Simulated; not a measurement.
A run of the program is set up as follows.

File input.yaml:

```yaml
crystal:
  lattice:
    - [4.1681106533, 0.0, 0.0]
    - [-2.0840553266, 3.6096897115, 0.0]
    - [0.0, 0.0, 6.83999007]
  atoms:
    - { symbol: In, position: [0.3333333333, 0.6666666667, 0.00019625] }
    - { symbol: In, position: [0.6666666667, 0.3333333333, 0.50019625] }
    - { symbol: P, position: [0.3333333333, 0.6666666667, 0.37480475] }
    - { symbol: P, position: [0.6666666667, 0.3333333333, 0.87480475] }
hamiltonian:
  xc: blyp
  pseudopotentials: { kind: paw }
kpoints:
  mp_grid: { grid: [7, 7, 4] }
scf:
  occupations: { method: fermi_dirac, width: 0.05 }
output:
  forces: true
  stress: true
relax:
  f_tol: 0.01
  max_steps: 40
  cell: { stress_tol: 0.05 }
```

Potentials or basis: built-in PAW.

The run is started by

```console
$ dft run input.yaml --threads 2 --pin off --max-ram 5120MiB --backend cpu --events-out ev --progress --plain --runs-dir out
```

Q: Estimate the relaxed volume.

A: 28.00 Å³/atom.

Q: Estimate the space group after relaxing (to 0.05 Å).

A: P6_3mc (No. 186).

Final structure:
```
CELL_PARAMETERS angstrom
4.28501 0.00000 0.00000
-2.14251 3.71093 0.00000
0.00000 0.00000 7.04450
ATOMIC_POSITIONS crystal
In 0.33333 0.66667 0.00029
In 0.66667 0.33333 0.50029
P 0.33333 0.66667 0.37471
P 0.66667 0.33333 0.87471
```

Caveat: the PAW data sets come from PBE, with cores solved anew for the run's functional, which leaves a small shift of forces and pressure.

The BLYP cell relaxation behind this (4 atoms in its input) took 12 s (wall time) on 2 threads of Arm Neoverse V1, with a peak memory of 0.36 GiB. The host was shared, so the time is rough. The program was a development build.
